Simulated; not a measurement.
# Calculated with an electronic-structure code: K$_{2}$PtCl$_{6}$, relaxation

The input file (plane waves):

```yaml
crystal:
  lattice:
    - [0.0, 4.92904787, 4.92904787]
    - [4.92904787, 0.0, 4.92904787]
    - [4.92904787, 4.92904787, 0.0]
  atoms:
    - { symbol: Pt, position: [0.0, 0.0, 0.0] }
    - { symbol: K, position: [0.25, 0.25, 0.25] }
    - { symbol: K, position: [0.75, 0.75, 0.75] }
    - { symbol: Cl, position: [0.7632, 0.2368, 0.2368] }
    - { symbol: Cl, position: [0.2368, 0.7632, 0.2368] }
    - { symbol: Cl, position: [0.2368, 0.7632, 0.7632] }
    - { symbol: Cl, position: [0.7632, 0.2368, 0.7632] }
    - { symbol: Cl, position: [0.2368, 0.2368, 0.7632] }
    - { symbol: Cl, position: [0.7632, 0.7632, 0.2368] }
  symmetry: { tolerance: 0.0003 }
kpoints:
  mp_grid: { grid: [6, 6, 6], shift: [0, 0, 0] }
magnetization:
  spin_polarized: false
scf:
  occupations: { method: fermi_dirac, width: 0.05 }
  lower_state_search: "off"
hamiltonian:
  pseudopotentials: { kind: paw }
  xc: r2scan
basis:
  ecutwfc: 500
  fft_grid_basis: typed
relax:
  max_steps: 40
  cell: { p_target: 0.0 }
output:
  forces: true
  stress: true
  eigenvalues: true
  bader: true
  populations: true
  elf: true
  write_potential: true
  volumetric_format: npy
  dos:
    e_range: [-12, 8]
    de: 0.05
    projected: { site_lists: { Cl: [Cl], K: [K], Pt: [Pt] } }
checkpoint:
  read: saved_state
```

Run with:

```bash
dft run input.yaml --threads 2 --pin off --max-ram 3584MiB --backend cpu --events-out ev --progress --plain --runs-dir out
```

Origin of the cell: a database entry, scaled a little.

The saved state is a converged single point of the same cell.

Excerpt of the output:

```
SCF iter   1: F=-22135.989329 eV  HF=-22135.985665 eV  Δρ=7.45e-4  dr2=8.52e-4  dr2_τ=3.08e-4
SCF iter   2: F=-22135.989980 eV  HF=-22135.989964 eV  Δρ=4.03e-4  dr2=1.53e-4  dr2_τ=1.34e-4
SCF iter   3: F=-22135.990059 eV  HF=-22135.990028 eV  Δρ=2.38e-4  dr2=3.13e-5  dr2_τ=3.69e-5
SCF iter   4: F=-22135.989968 eV  HF=-22135.989968 eV  Δρ=3.33e-5  dr2=1.98e-6  dr2_τ=5.26e-7
SCF iter   5: F=-22135.989968 eV  HF=-22135.989968 eV  Δρ=1.17e-5  dr2=2.72e-7  dr2_τ=3.66e-8
SCF iter   6: F=-22135.989969 eV  HF=-22135.989968 eV  Δρ=1.57e-6  dr2=5.28e-9  dr2_τ=1.10e-9
relax step   1: F+E_penalty+E_count = -22135.989968 eV  Δ(F+E_penalty+E_count) = +0.000e0 eV  max|allowed force component| = 3.479e-2 eV/Å  Δτ_max = 0.0000 Å  P = -0.388 GPa  Ω = 239.507 Å³ […]
relax step   2: F+E_penalty+E_count = -22135.994019 eV  Δ(F+E_penalty+E_count) = -4.051e-3 eV  max|allowed force component| = 2.910e-3 eV/Å  Δτ_max = 0.0060 Å  P = -0.112 GPa  Ω = 236.683 Å³ […]
relax step   3: F+E_penalty+E_count = -22135.994644 eV  Δ(F+E_penalty+E_count) = -6.250e-4 eV  max|allowed force component| = 7.226e-3 eV/Å  Δτ_max = 0.0049 Å  P = -0.008 GPa  Ω = 235.082 Å³ […]
relax step   4: F+E_penalty+E_count = -22135.994202 eV  Δ(F+E_penalty+E_count) = +4.419e-4 eV  max|allowed force component| = 7.161e-3 eV/Å  Δτ_max = 0.0000 Å  P = -0.009 GPa  Ω = 235.082 Å³  stress off target by 9.11e-3 GPa […]
SCF 4 converged in 6 iterations: F = -22135.994202 eV  dr2 = 6.57e-12
basis re-selected at this cell: Δ(F+E_penalty+E_count) = +4.419e-4 eV, ΔP = -0.001 GPa vs the last step (what re-selecting the basis moved, of the pressure what is left beyond the Pulay corre […]
SCF converged after 6 iterations
Free energy (F): -22135.994202 eV
Harris-Foulkes:  -22135.994202 eV  (|F-HF|=0.00e0)
Internal energy: -22135.994202 eV  (E = F + TS)
E sigma→0 (E₀):  -22135.994202 eV
Fermi energy:    3.688235 eV
--- Per-component energies (eV) ---
  E_band       = -837.394810
  E_kinetic    = 2106.095132
  E_local      = -6405.819602  (includes V_loc(G=0)·N_el)
  E_nonlocal   = 395.557300
  E_hartree    = 2406.944157
  E_xc         = -1141.564183
  E_vxc        = -1516.410749  (∫ρ·V_xc dr)
  E_paw        = -15052.796678  (= ΣΔE_a)
  E_vpaw       = -316.950900  (= ΣTr[D̂ρ^β])
  E_aug_tail   = 0.000369  (compensation charges beyond the density's cutoff)
  E_vtau       = 86.245308  (kinetic-family band-sum trace: ∫τ·v_τ [+ j·A + Jᵃ·Aᵃ] dr)
  E_ewald      = -4442.968392
  E_core_change = -1.442305  (= ΣΔE_core)
  E_smearing   = -0.000000  (= −TS)
  Σ components = -22135.994202   (vs F -22135.994202, Δ=0.00e0)
--- Forces (eV/Å), atoms counted from 1 ---
  atom   1  Pt    -0.000000     0.000000     0.000000
  atom   2  K     -0.000000    -0.000000    -0.000000
  atom   3  K      0.000000     0.000000     0.000000
  atom   4  Cl    -0.007161     0.000000     0.000000
  atom   5  Cl     0.000000    -0.007161    -0.000000
  atom   6  Cl     0.007161     0.000000    -0.000000
  atom   7  Cl    -0.000000     0.007161     0.000000
  atom   8  Cl    -0.000000     0.000000    -0.007161
  atom   9  Cl    -0.000000    -0.000000     0.007161
  max |Σ_I F_I| component: 6.65e-18 eV/Å
--- Stress (GPa, compression-positive) ---
       -0.009111      -0.000000      -0.000000
       -0.000000      -0.009111      -0.000000
       -0.000000      -0.000000      -0.009111
  P = ⅓ Tr σ = -0.0091 GPa (-0.091 kbar)
--- Relaxed structure (3 steps of the walk, 3 accepted, 1 SCFs on fresh bases) ---
  F+E_penalty+E_count = -22135.994202 eV   max|allowed force component| = 7.161e-3 eV/Å   (the final SCF, on the basis selected at the relaxed cell)
  cell:  # Å, volume = 235.0825 Å³
    - [0.0, 4.898504, 4.898504]
    - [4.898504, 0.0, 4.898504]
    - [4.898504, 4.898504, 0.0]
  atoms:
    - { symbol: Pt, position: [0.0, 0.0, 0.0] }
    - { symbol: K, position: [0.25, 0.25, 0.25] }
    - { symbol: K, position: [0.750000, 0.750000, 0.750000] }
    - { symbol: Cl, position: [0.762094, 0.237906, 0.237906] }
    - { symbol: Cl, position: [0.237906, 0.762094, 0.237906] }
    - { symbol: Cl, position: [0.237906, 0.762094, 0.762094] }
    - { symbol: Cl, position: [0.762094, 0.237906, 0.762094] }
    - { symbol: Cl, position: [0.237906, 0.237906, 0.762094] }
    - { symbol: Cl, position: [0.762094, 0.762094, 0.237906] }
--- Löwdin populations: 9 sites ---
  site symbol       q [e]
     0     Pt     16.9393
     1      K      8.2545
     2      K      8.2545
     3     Cl      7.3707
     4     Cl      7.3707
     5     Cl      7.3707
     6     Cl      7.3707
     7     Cl      7.3707
     8     Cl      7.3707
  spilling = 0.004201 (of n_electrons = 78.000000)
--- Bader charges: 9 sites ---
  site symbol  charge [e]  shift [e]
     0     Pt      1.0685     0.0110
     1      K      0.8915     0.0000
     2      K      0.8915     0.0000
     3     Cl     -0.4753     0.0018
     4     Cl     -0.4753     0.0018
     5     Cl     -0.4753     0.0018
     6     Cl     -0.4753     0.0018
     7     Cl     -0.4753     0.0018
     8     Cl     -0.4753     0.0018
  estimated error of the sums over rays = 9.9e-5 e
```

The starting structure.

Space group Fm-3m (No. 225); the run's cell has a = 6.971 Å, b = 6.971 Å, c = 6.971 Å, α = 60.00°, β = 60.00°, γ = 60.00°. Shortest distances: Cl–Pt 2.33 Å, Cl–Cl 3.30 Å, Cl–K 3.49 Å.

After:

Space group Fm-3m (No. 225); the run's cell has a = 6.928 Å, b = 6.928 Å, c = 6.928 Å, α = 60.00°, β = 60.00°, γ = 60.00°. Shortest distances: Cl–Pt 2.33 Å, Cl–Cl 3.30 Å, Cl–K 3.47 Å.

```yaml
Free_energy_lowered_by: 0.5 meV/atom
Volume_change: -1.85 %
Final_pressure: -0.01 GPa
Relaxation_steps_listed: 4
Formation_energy_elements_under_the_same_functional_gases_as_molecules_uncorrected: -1.460 eV/atom
Gap_on_the_mesh: 2.05 eV
```

Caveats: no spin-orbit coupling, though heavy elements are present; the relaxation held the start's symmetry, so the end may be a saddle point.

The run took 2.8 min on 2 threads of Arm Neoverse N1 (shared host), peak memory 1.3 GiB, from a saved density.
